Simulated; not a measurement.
A relaxation computed with an electronic-structure code, from input to last step.

```yaml
crystal:
  lattice:
    - [4.6130020838, 0.0, 0.0]
    - [-2.3065010419, 3.9949769923, 0.0]
    - [0.0, 0.0, 8.896]
  atoms:
    - { symbol: Ba, position: [0.0, 0.0, 0.0] }
    - { symbol: Ba, position: [0.0, 0.0, 0.5] }
    - { symbol: Ag, position: [0.3333333333, 0.6666666667, 0.75] }
    - { symbol: Ag, position: [0.6666666667, 0.3333333333, 0.25] }
    - { symbol: As, position: [0.3333333333, 0.6666666667, 0.25] }
    - { symbol: As, position: [0.6666666667, 0.3333333333, 0.75] }
basis:
  ecutwfc: 420
kpoints:
  mp_grid: { grid: [9, 9, 4] }
hamiltonian:
  xc: pbe
scf:
  occupations: { method: gaussian, width: 0.1 }
output:
  forces: true
  stress: true
  eigenvalues: true
  write_density: true
  write_potential: true
  elf: true
  volumetric_format: npy
relax:
  adjacent_minimum: "off"
  f_tol: 0.005
  max_steps: 80
  cell: { stress_tol: 0.05 }
```

```bash
dft run input.yaml --threads 1 --pin off --max-ram 2560MiB --backend cpu --events-out ev --progress --plain --runs-dir out
```

Level of theory: DFT PBE, scalar-relativistic, plane waves, PAW.

Of 4 frames 4 are shown, positions in Å and forces in eV/Å; the SCF threshold varies from step to step. Steps run on the plane waves of an earlier cell, with a Pulay correction in the pressure. The basis is chosen afresh for the last frame, the zero of the energies, and at times for earlier ones too; energy and pressure step there, also at an unchanged geometry.

```xyz
6
Lattice="4.6130 0.0000 0.0000 -2.3065 3.9950 0.0000 0.0000 0.0000 8.8960" Properties=species:S:1:pos:R:3:forces:R:3 pbc="T T T" step=1 free_energy_over_end_meV_per_atom=5.27 pressure_GPa=1.73
Ba    0.0000    0.0000    0.0000    0.0000    0.0000    0.0000
Ba    0.0000    0.0000    4.4480    0.0000    0.0000    0.0000
Ag    0.0000    2.6633    6.6720    0.0000    0.0000    0.0000
Ag    2.3065    1.3317    2.2240    0.0000    0.0000    0.0000
As    0.0000    2.6633    2.2240    0.0000    0.0000    0.0000
As    2.3065    1.3317    6.6720    0.0000    0.0000    0.0000
6
Lattice="4.6675 0.0000 0.0000 -2.3338 4.0422 0.0000 0.0000 0.0000 9.0686" Properties=species:S:1:pos:R:3:forces:R:3 pbc="T T T" step=2 free_energy_over_end_meV_per_atom=0.37 pressure_GPa=-0.31
Ba    0.0000    0.0000    0.0000    0.0000    0.0000    0.0000
Ba    0.0000    0.0000    4.5343    0.0000    0.0000    0.0000
Ag    0.0000    2.6948    6.8015    0.0000    0.0000    0.0000
Ag    2.3338    1.3474    2.2672    0.0000    0.0000    0.0000
As    0.0000    2.6948    2.2672    0.0000    0.0000    0.0000
As    2.3338    1.3474    6.8015    0.0000    0.0000    0.0000
6
Lattice="4.6548 0.0000 0.0000 -2.3274 4.0312 0.0000 0.0000 0.0000 9.0650" Properties=species:S:1:pos:R:3:forces:R:3 pbc="T T T" step=3 free_energy_over_end_meV_per_atom=0.14 pressure_GPa=-0.02
Ba    0.0000    0.0000    0.0000    0.0000    0.0000    0.0000
Ba    0.0000    0.0000    4.5325    0.0000    0.0000    0.0000
Ag    0.0000    2.6875    6.7987    0.0000    0.0000    0.0000
Ag    2.3274    1.3437    2.2662    0.0000    0.0000    0.0000
As    0.0000    2.6875    2.2662    0.0000    0.0000    0.0000
As    2.3274    1.3437    6.7987    0.0000    0.0000    0.0000
6
Lattice="4.6548 0.0000 0.0000 -2.3274 4.0312 0.0000 0.0000 0.0000 9.0650" Properties=species:S:1:pos:R:3:forces:R:3 pbc="T T T" step=4 free_energy_over_end_meV_per_atom=0.00 pressure_GPa=-0.02
Ba    0.0000    0.0000    0.0000    0.0000    0.0000    0.0000
Ba    0.0000    0.0000    4.5325    0.0000    0.0000    0.0000
Ag    0.0000    2.6875    6.7987    0.0000    0.0000    0.0000
Ag    2.3274    1.3437    2.2662    0.0000    0.0000    0.0000
As    0.0000    2.6875    2.2662    0.0000    0.0000    0.0000
As    2.3274    1.3437    6.7987    0.0000    0.0000    0.0000
```

The run took 100 s on 1 thread of Arm Neoverse V1, with other jobs on the host, peak memory 0.58 GiB.